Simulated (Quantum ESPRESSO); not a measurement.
# NiO2 (C2/m) in Quantum ESPRESSO: further runs

The runs below take NiO2 through relaxation of cell and atoms, with LDA.

Program: Quantum ESPRESSO 7.5. These are calculated values, not measurements. Logs are shortened: lines on timing, memory, paths and dates and some standing lists are left out, and cuts for length are marked.

### Step 1. The structure

Symmetry: C2/m, No. 12, monoclinic system. Conventional cell: a = 4.875 Å, b = 2.814 Å, c = 4.802 Å, α = 90.00°, β = 109.55°, γ = 90.00°. Ni (site symmetry 2/m) is surrounded by 6 O at 1.92 to 1.95 Å. Around O (site symmetry m) lie 3 Ni at 1.92 to 1.95 Å.

### Step 2. Relaxation of cell and atoms, LDA, collinear spin, ferromagnetic start, target pressure 2 GPa, at which the enthalpy is minimised

pw.in reads:

```
&CONTROL
  calculation = 'vc-relax'
  prefix = 'pwscf'
  outdir = './tmp'
  pseudo_dir = './pseudo'
  tprnfor = .true.
  tstress = .true.
  disk_io = 'low'
  nstep = 40
  forc_conv_thr = 0.0004
  etot_conv_thr = 1d-05
/
&SYSTEM
  ibrav = 0
  nat = 3
  ntyp = 2
  ecutwfc = 63
  ecutrho = 506
  nbnd = 25
  input_dft = 'pz'
  occupations = 'smearing'
  smearing = 'fd'
  degauss = 0.00367493
  nspin = 2
  starting_magnetization(1) = 0.0556
  starting_magnetization(2) = 0
/
&ELECTRONS
  conv_thr = 6d-10
  electron_maxstep = 120
  mixing_beta = 0.3
/
&IONS
  ion_dynamics = 'bfgs'
/
&CELL
  cell_dynamics = 'bfgs'
  press = 20
  press_conv_thr = 0.3
/
ATOMIC_SPECIES
Ni    58.6934 ni_pbe_v1.4.uspp.F.UPF
O     15.9990 O.pbe-n-kjpaw_psl.0.1.UPF
CELL_PARAMETERS angstrom
   2.4377000000   -1.4070500000    0.0000000000
   2.4377000000    1.4070500000    0.0000000000
  -1.6073222799    0.0000000000    4.5253057372
ATOMIC_POSITIONS angstrom
Ni     0.0000000000    0.0000000000    0.0000000000
O      0.0413239668    0.0000000000    3.4799601119
O      3.2267537533    0.0000000000    1.0453456253
K_POINTS automatic
6 6 3 0 0 0
```

Potentials or basis: SSSP 1.3 efficiency PBE.

Run with:

```console
$ OMP_NUM_THREADS=1 mpirun -n 2 pw.x -nk 2 -in pw.in > pw.out
```

pw.out:

```text
This program is part of the open-source Quantum ESPRESSO suite
     for quantum simulation of materials; please cite
         "P. Giannozzi et al., J. Phys.:Condens. Matter 21 395502 (2009);
         "P. Giannozzi et al., J. Phys.:Condens. Matter 29 465901 (2017);
         "P. Giannozzi et al., J. Chem. Phys. 152 154105 (2020);
     in publications or presentations arising from this work. More details at

     file O.pbe-n-kjpaw_psl.0.1.UPF: wavefunction(s)  2P renormalized

     IMPORTANT: XC functional enforced from input :
     Exchange-correlation= PZ
                           (   1   1   0   0   0   0   0)
     Any further DFT definition will be discarded
     Please, verify this is what you really want

     Message from routine setup:
[... 7 lines left out ...]
     --------------------
     sticks:   dense  smooth     PW     G-vecs:    dense   smooth      PW
     Sum         979     499    163                40223    14175    2531

     Using Slab Decomposition

     bravais-lattice index     =            0
     lattice parameter (alat)  =       5.3189  a.u.
     unit-cell volume          =     209.4905 (a.u.)^3
     number of atoms/cell      =            3
     number of atomic types    =            2
     number of electrons       =        30.00
     number of Kohn-Sham states=           25
     kinetic-energy cutoff     =      63.0000  Ry
     charge density cutoff     =     506.0000  Ry
     scf convergence threshold =      6.0E-10
     mixing beta               =       0.3000
     number of iterations used =            8  plain     mixing
     energy convergence thresh.=      1.0E-05
     force convergence thresh. =      4.0E-04
     press convergence thresh. =      3.0E-01
     Exchange-correlation= PZ
                           (   1   1   0   0   0   0   0)
     nstep                     =           40

     celldm(1)=   5.318890  celldm(2)=   0.000000  celldm(3)=   0.000000
     celldm(4)=   0.000000  celldm(5)=   0.000000  celldm(6)=   0.000000

     crystal axes: (cart. coord. in units of alat)
               a(1) = (   0.866080  -0.499905   0.000000 )
               a(2) = (   0.866080   0.499905   0.000000 )
               a(3) = (  -0.571059   0.000000   1.607777 )

     reciprocal axes: (cart. coord. in units 2 pi/alat)
               b(1) = (  0.577314 -1.000190  0.205053 )
               b(2) = (  0.577314  1.000190  0.205053 )
               b(3) = ( -0.000000  0.000000  0.621977 )

     PseudoPot. # 1 for Ni read from file:
     ni_pbe_v1.4.uspp.F.UPF
     Pseudo is Ultrasoft + core correction, Zval = 18.0
     Generated by new atomic code, or converted to UPF format
     Using radial grid of  865 points,  6 beta functions with:
                l(1) =   0
                l(2) =   0
                l(3) =   1
                l(4) =   1
                l(5) =   2
                l(6) =   2
     Q(r) pseudized with 10 coefficients,  rinner =    0.980   0.980   0.980
                                                       0.980   0.980

     PseudoPot. # 2 for O  read from file:
     O.pbe-n-kjpaw_psl.0.1.UPF
     Pseudo is Projector augmented-wave + core cor, Zval =  6.0
     Generated using "atomic" code by A. Dal Corso  v.5.0.99 svn rev. 10869
     Shape of augmentation charge: BESSEL
     Using radial grid of 1095 points,  4 beta functions with:
                l(1) =   0
                l(2) =   0
                l(3) =   1
                l(4) =   1
     Q(r) pseudized with 0 coefficients

     atomic species   valence    mass     pseudopotential
     Ni               18.00    58.69340     Ni( 1.00)
     O                 6.00    15.99900     O ( 1.00)

     Starting magnetic structure
     atomic species   magnetization
     Ni              0.056
     O               0.000

      4 Sym. Ops., with inversion, found

   Cartesian axes

     site n.     atom                  positions (alat units)
         1        Ni     tau(   1) = (   0.0000000   0.0000000   0.0000000  )
         2        O      tau(   2) = (   0.0146818   0.0000000   1.2363805  )
         3        O      tau(   3) = (   1.1464199   0.0000000   0.3713965  )

     number of k points=    34  Fermi-Dirac smearing, width (Ry)=  0.0037
                       cart. coord. in units 2pi/alat
        k(    1) = (   0.0000000   0.0000000   0.0000000), wk =   0.0092593
        k(    2) = (   0.0000000   0.0000000   0.2073256), wk =   0.0185185
        k(    3) = (   0.0962189   0.1666984   0.0341756), wk =   0.0370370
        k(    4) = (   0.0962189   0.1666984   0.2415012), wk =   0.0370370
        k(    5) = (   0.0962189   0.1666984  -0.1731500), wk =   0.0370370
        k(    6) = (   0.1924379   0.3333967   0.0683511), wk =   0.0370370
[... 26 lines left out ...]
        k(   33) = (  -0.5773137   0.0000000  -0.2050534), wk =   0.0092593
        k(   34) = (  -0.5773137   0.0000000   0.0022722), wk =   0.0185185

     Dense  grid:    40223 G-vectors     FFT dimensions: (  40,  40,  72)

     Smooth grid:    14175 G-vectors     FFT dimensions: (  27,  27,  45)

     Check: negative core charge=   -0.000004
     Generating pointlists ...
     new r_m :   0.2817 (alat units)  1.4984 (a.u.) for type    1
     new r_m :   0.2817 (alat units)  1.4984 (a.u.) for type    2

     Initial potential from superposition of free atoms

     starting charge      28.0000, renormalised to      30.0000
     Starting wfcs are   21 randomized atomic wfcs +    4 random wfcs
     Checking if some PAW data can be deallocated...

     Self-consistent Calculation

     iteration #  1     ecut=    63.00 Ry     beta= 0.30
     Davidson diagonalization with overlap
     ethr =  1.00E-02,  avg # of iterations =  5.5

     total energy              =    -412.75185910 Ry
     estimated scf accuracy    <      33.42908678 Ry

     total magnetization       =     0.24 Bohr mag/cell
     absolute magnetization    =     0.30 Bohr mag/cell
[... 85 lines left out ...]
     total energy              =    -424.15301689 Ry
     estimated scf accuracy    <       0.00050729 Ry

     total magnetization       =    -0.00 Bohr mag/cell
     absolute magnetization    =     0.01 Bohr mag/cell

[... 181 further cycles ...]
     iteration #  6     ecut=    63.00 Ry     beta= 0.30
     Davidson diagonalization with overlap
     ethr =  4.79E-04,  avg # of iterations =  1.1

     total energy              =    -424.18005169 Ry
     estimated scf accuracy    <       0.01648434 Ry

     total magnetization       =     0.00 Bohr mag/cell
     absolute magnetization    =     0.00 Bohr mag/cell

     iteration #  7     ecut=    63.00 Ry     beta= 0.30
     Davidson diagonalization with overlap
     ethr =  5.49E-05,  avg # of iterations =  1.7
[... 74 lines left out ...]
     total magnetization       =     0.00 Bohr mag/cell
     absolute magnetization    =     0.00 Bohr mag/cell

     iteration # 15     ecut=    63.00 Ry     beta= 0.30
     Davidson diagonalization with overlap
     ethr =  1.00E-13,  avg # of iterations =  2.0

     Magnetic moment per site  (integrated on atomic sphere of radius R)
     atom   1 (R=0.266)  charge= 14.9040  magn=  0.0000
     atom   2 (R=0.266)  charge=  4.9583  magn= -0.0000
     atom   3 (R=0.266)  charge=  4.9583  magn= -0.0000

     End of self-consistent calculation

 ------ SPIN UP ------------

          k = 0.0000 0.0000 0.0000 (  1579 PWs)   bands (ev):

   -95.0687 -55.5605 -55.5602 -55.2735 -10.9128  -7.7789   2.5551   3.1153
     3.1156   6.8360   6.8363   7.9633   7.9637   8.7112   8.7709  11.4936
    11.4938  17.4415  20.1213  26.3043  28.5738  28.5741  32.9044  32.9052
    33.6927

          k = 0.0004 0.0000 0.2265 (  1586 PWs)   bands (ev):

   -95.0687 -55.5605 -55.5602 -55.2735 -10.6927  -8.1873   3.1457   3.1460
     3.5560   6.8401   6.8404   7.0786   7.8554   7.8558   9.1220  11.5523
    11.5525  18.7807  20.1806  25.4522  29.1375  29.1375  31.5539  33.2187
    33.2198
[... 204 lines left out ...]
          k = 0.0004-0.6804 0.2265 (  1550 PWs)   bands (ev):

   -95.0620 -55.6048 -55.6046 -55.2632  -8.4357  -8.4353   2.8732   3.1638
     3.5699   5.2871   5.5244   6.2138   7.1790   8.3096   8.3556  10.5612
    10.8231  23.3648  24.1031  24.2797  25.3329  25.7234  27.3993  31.9190
    33.9717

          k =-0.5896 0.0000-0.2256 (  1556 PWs)   bands (ev):

   -95.0627 -55.6240 -55.5756 -55.2644  -8.6438  -8.4725   1.6806   3.7297
     3.9711   5.4868   5.9734   7.2777   7.2904   7.4479   7.9352  11.0801
    11.5143  21.2213  21.4607  24.6023  26.2138  26.2902  30.0282  32.3345
    34.0922

          k =-0.5893 0.0000 0.0009 (  1543 PWs)   bands (ev):

   -95.0627 -55.6240 -55.5756 -55.2643  -8.6249  -8.5224   2.0328   3.8790
     4.0494   4.9591   6.1622   6.9235   7.2752   7.4406   8.1053  10.7249
    11.3520  21.8316  22.5513  24.1721  26.2121  27.2000  28.7022  30.5625
    33.9700

 ------ SPIN DOWN ----------

          k = 0.0000 0.0000 0.0000 (  1579 PWs)   bands (ev):

   -95.0687 -55.5605 -55.5602 -55.2735 -10.9128  -7.7789   2.5551   3.1153
     3.1156   6.8360   6.8363   7.9633   7.9637   8.7112   8.7710  11.4936
    11.4938  17.4415  20.1213  26.3043  28.5738  28.5741  32.9044  32.9052
    33.6927

          k = 0.0004 0.0000 0.2265 (  1586 PWs)   bands (ev):

   -95.0687 -55.5605 -55.5602 -55.2735 -10.6927  -8.1873   3.1457   3.1460
     3.5560   6.8401   6.8404   7.0786   7.8554   7.8558   9.1220  11.5523
    11.5525  18.7807  20.1806  25.4522  29.1375  29.1375  31.5539  33.2187
    33.2198
[... 204 lines left out ...]
          k = 0.0004-0.6804 0.2265 (  1550 PWs)   bands (ev):

   -95.0620 -55.6048 -55.6046 -55.2632  -8.4357  -8.4353   2.8732   3.1638
     3.5699   5.2871   5.5244   6.2138   7.1790   8.3096   8.3556  10.5612
    10.8231  23.3648  24.1031  24.2797  25.3329  25.7234  27.3993  31.9190
    33.9717

          k =-0.5896 0.0000-0.2256 (  1556 PWs)   bands (ev):

   -95.0627 -55.6240 -55.5756 -55.2644  -8.6438  -8.4725   1.6806   3.7297
     3.9711   5.4868   5.9734   7.2777   7.2904   7.4479   7.9352  11.0801
    11.5143  21.2213  21.4607  24.6023  26.2138  26.2902  30.0282  32.3345
    34.0922

          k =-0.5893 0.0000 0.0009 (  1543 PWs)   bands (ev):

   -95.0627 -55.6240 -55.5756 -55.2643  -8.6249  -8.5224   2.0328   3.8790
     4.0494   4.9591   6.1622   6.9235   7.2752   7.4406   8.1053  10.7249
    11.3520  21.8316  22.5513  24.1721  26.2121  27.2000  28.7022  30.5625
    33.9700

     the Fermi energy is     9.7540 ev

!    total energy              =    -424.18312614 Ry
     estimated scf accuracy    <          1.5E-12 Ry
     smearing contrib. (-TS)   =      -0.00000036 Ry
     internal energy E=F+TS    =    -424.18312578 Ry

     The total energy is F=E-TS. E is the sum of the following terms:
     one-electron contribution =    -305.90136839 Ry
     hartree contribution      =     167.63163303 Ry
     xc contribution           =     -49.36499919 Ry
     ewald contribution        =    -219.05074169 Ry
     one-center paw contrib.   =     -17.49764955 Ry

     total magnetization       =     0.00 Bohr mag/cell
     absolute magnetization    =     0.00 Bohr mag/cell

     convergence has been achieved in  15 iterations

     Forces acting on atoms (cartesian axes, Ry/au):

     atom    1 type  1   force =     0.00000000    0.00000000    0.00000000
     atom    2 type  2   force =     0.00001919    0.00000000    0.00000350
     atom    3 type  2   force =    -0.00001919   -0.00000000   -0.00000350

     Total force =     0.000028     Total SCF correction =     0.000001

     Computing stress (Cartesian axis) and pressure

          total   stress  (Ry/bohr**3)                   (kbar)     P=       19.84
   0.00013737   0.00000000  -0.00000029           20.21        0.00       -0.04
  -0.00000000   0.00013595   0.00000000           -0.00       20.00        0.00
  -0.00000029   0.00000000   0.00013125           -0.04        0.00       19.31

=------------------------------------------------------------------------------=
   JOB DONE.
=------------------------------------------------------------------------------=
```

Wall time 19 min (2 MPI ranks of Intel Xeon at 2.50GHz (Skylake/Cascade Lake), shared host); peak memory 0.36 GiB.

What came out:

```yaml
Free_energy: -5771.3054 eV
Relaxed_volume: 9.09 Å³/atom
Relaxed_cell: a = 2.758 Å, b = 2.758 Å, c = 4.438 Å, α = 108.10°, β = 108.10°, γ = 60.00°
Space_group_after_relaxing_to_0.05_Å: R-3m (No. 166)
Energy_change_on_relaxing_the_enthalpy_is_what_falls: -139.4 meV/atom
Ionic_steps: 21
Pressure_after_relaxing: 2.0 GPa
Band_gap_on_the_k_mesh: 1.03 eV, indirect (least direct gap 1.44 eV)
Net_moment: 0.00 μB per cell
Absolute_moment: 0.00 μB per cell
Valence_electrons_inside_the_program's_atomic_spheres: Ni 14.90; O 4.96
```

Stress tensor (GPa, compression positive):
```
2.02 0.00 0.00
0.00 2.00 0.00
0.00 0.00 1.93
```

The path:
```tsv
step	energy change (eV)	largest force (eV/Å)	pressure (GPa)	volume (Å³)
1	0.0000	2.4281	-24.04	31.04
2	-0.3722	0.2368	9.61	27.10
3	-0.4121	0.2390	1.33	27.83
4	-0.4201	0.0854	1.28	27.83
5	-0.4218	0.0608	1.68	27.77
6	-0.4216	0.0753	1.80	27.72
7	-0.4212	0.0800	1.90	27.66
8	-0.4205	0.0759	2.00	27.56
9	-0.4193	0.0567	2.10	27.42
10	-0.4176	0.0214	2.12	27.25
11	-0.4177	0.0141	2.06	27.26
12	-0.4179	0.0109	1.99	27.27
13	-0.4180	0.0132	1.94	27.28
14	-0.4181	0.0163	1.91	27.29
15	-0.4182	0.0189	1.88	27.29
16	-0.4183	0.0200	1.87	27.29
17	-0.4183	0.0181	1.88	27.29
18	-0.4183	0.0095	1.93	27.29
19	-0.4183	0.0049	1.97	27.29
20	-0.4183	0.0014	1.99	27.28
21	-0.4183	0.0013	1.99	27.28
```

Final structure:
```
Ni O
1.0
     2.38831   -1.37887   -0.00374
     2.38831    1.37887   -0.00374
    -1.58574    0.00000    4.14505
Ni O
1 2
Direct
  0.00000 0.00000 0.00000
  0.25923 0.25923 0.77772
  0.74077 0.74077 0.22228
```

Levels at points of the mesh, in eV from the valence-band top:
Spin up:
| k point | band 12 | band 13 | band 14 | band 15 | band 16 | band 17 | band 18 | band 19 |
| --- | --- | --- | --- | --- | --- | --- | --- | --- |
| (0.00, 0.00, 0.00) | -1.28 | -1.28 | -0.53 | -0.47 | 2.25 | 2.25 | 8.20 | 10.88 |
| (0.00, -0.50, 0.00) | -2.41 | -1.97 | -1.81 | -1.11 | 1.37 | 2.05 | 12.82 | 13.78 |
| (-0.50, -0.50, 0.00) | -1.97 | -1.96 | -1.80 | -1.31 | 1.83 | 2.27 | 11.98 | 12.22 |
Spin down:
```
             k point  band 13  band 14  band 15  band 16  band 17  band 18
  (0.00, 0.00, 0.00)    -1.28    -0.53    -0.47     2.25     2.25     8.20
 (0.00, -0.50, 0.00)    -1.97    -1.81    -1.11     1.37     2.05    12.82
(-0.50, -0.50, 0.00)    -1.96    -1.80    -1.31     1.83     2.27    11.98
```

Caveat: the k mesh is coarse (spacing up to 0.46 Å⁻¹), so the values aren't converged; the potentials were made for another functional, which shifts forces and pressure; an odd mesh through Γ misses points on the zone boundary, where band edges often lie. Zero-point motion and thermal expansion aren't in these numbers.

### Step 3. Relaxation of cell and atoms, LDA, collinear spin, ferromagnetic start, target pressure 5 GPa, at which the enthalpy is minimised

pw.in: that of step 2 with these lines changed.

```diff
@@ -14,2 +14,3 @@
   ibrav = 0
+  celldm(1) = 8
   nat = 3
@@ -37,3 +38,3 @@
   cell_dynamics = 'bfgs'
-  press = 20
+  press = 50
   press_conv_thr = 0.3
@@ -43,10 +44,10 @@
 O     15.9990 O.pbe-n-kjpaw_psl.0.1.UPF
-CELL_PARAMETERS angstrom
-   2.4377000000   -1.4070500000    0.0000000000
-   2.4377000000    1.4070500000    0.0000000000
-  -1.6073222799    0.0000000000    4.5253057372
-ATOMIC_POSITIONS angstrom
+CELL_PARAMETERS alat
+  0.5758231717500  -0.3323673929568   0.0000000000000
+  0.5758231717500   0.3323673929568   0.0000000000000
+ -0.3796748628775   0.0000000000000   1.0689485591882
+ATOMIC_POSITIONS crystal
 Ni     0.0000000000    0.0000000000    0.0000000000
-O      0.0413239668    0.0000000000    3.4799601119
-O      3.2267537533    0.0000000000    1.0453456253
+O      0.2620000000    0.2620000000    0.7690000000
+O      0.7380000000    0.7380000000    0.2310000000
 K_POINTS automatic
```

Potentials or basis: SSSP 1.3 efficiency PBE.

Run with:

```console
$ OMP_NUM_THREADS=1 mpirun -n 2 pw.x -nk 2 -in pw.in > pw.out
```

It took 19 min on 2 MPI ranks of Intel Xeon at 2.50GHz (Skylake/Cascade Lake), shared host; peak memory 0.36 GiB.

Results (log left out):

```yaml
Free_energy: -5771.2846 eV
Relaxed_volume: 8.80 Å³/atom
Relaxed_cell: a = 2.749 Å, b = 2.749 Å, c = 4.334 Å, α = 108.49°, β = 108.49°, γ = 59.99°
Space_group_after_relaxing_to_0.05_Å: R-3m (No. 166)
Energy_change_on_relaxing_the_enthalpy_is_what_falls: -133.1 meV/atom
Ionic_steps: 19
Pressure_after_relaxing: 5.0 GPa
Band_gap_on_the_k_mesh: 1.01 eV, indirect (least direct gap 1.41 eV)
Net_moment: 0.00 μB per cell
Absolute_moment: 0.00 μB per cell
Valence_electrons_inside_the_program's_atomic_spheres: Ni 14.88; O 4.94
```

Stress tensor (GPa, compression positive):
```
5.01 0.00 0.00
0.00 5.01 0.00
0.00 0.00 4.90
```

The path:
```tsv
step	energy change (eV)	largest force (eV/Å)	pressure (GPa)	volume (Å³)
1	0.0000	2.4281	-24.04	31.04
2	-0.3399	0.4548	14.34	26.67
3	-0.4073	0.1564	3.30	27.53
4	-0.4140	0.0160	3.77	27.42
5	-0.4154	0.1317	4.19	27.26
6	-0.4114	0.2261	4.73	27.01
7	-0.4074	0.2232	4.98	26.81
8	-0.4014	0.1459	5.21	26.52
9	-0.3981	0.0375	5.15	26.38
10	-0.3988	0.0167	4.99	26.39
11	-0.3990	0.0155	4.99	26.40
12	-0.3993	0.0138	5.00	26.41
13	-0.3995	0.0120	5.01	26.41
14	-0.3997	0.0099	5.02	26.42
15	-0.3998	0.0071	5.03	26.42
16	-0.3997	0.0043	5.02	26.41
17	-0.3995	0.0025	5.01	26.41
18	-0.3994	0.0001	5.00	26.40
19	-0.3994	0.0001	5.00	26.40
```

Final structure:
```
Ni O
1.0
     2.38121   -1.37460   -0.00313
     2.38121    1.37460   -0.00313
    -1.58170    0.00000    4.03508
Ni O
1 2
Direct
  0.00000 0.00000 0.00000
  0.25724 0.25724 0.77170
  0.74276 0.74276 0.22830
```

Levels at points of the mesh, in eV from the valence-band top:
Spin up:
```csv
k point,band 12,band 13,band 14,band 15,band 16,band 17,band 18,band 19
"(0.00, 0.00, 0.00)",-1.31,-1.31,-0.50,-0.43,2.22,2.22,8.37,10.84
"(0.00, -0.50, 0.00)",-2.53,-2.01,-1.84,-1.12,1.34,2.00,12.84,13.95
"(-0.50, -0.50, 0.00)",-2.03,-2.01,-1.78,-1.36,1.86,2.28,12.08,12.22
```
Spin down:
```csv
k point,band 12,band 13,band 14,band 15,band 16,band 17,band 18,band 19
"(0.00, 0.00, 0.00)",-1.31,-1.31,-0.50,-0.43,2.22,2.22,8.37,10.84
"(0.00, -0.50, 0.00)",-2.53,-2.01,-1.84,-1.12,1.34,2.00,12.84,13.95
"(-0.50, -0.50, 0.00)",-2.03,-2.01,-1.78,-1.36,1.86,2.28,12.08,12.22
```

Caveat: the k mesh is coarse (spacing up to 0.46 Å⁻¹), so the values aren't converged; the potentials were made for another functional, which shifts forces and pressure; an odd mesh through Γ misses points on the zone boundary, where band edges often lie.
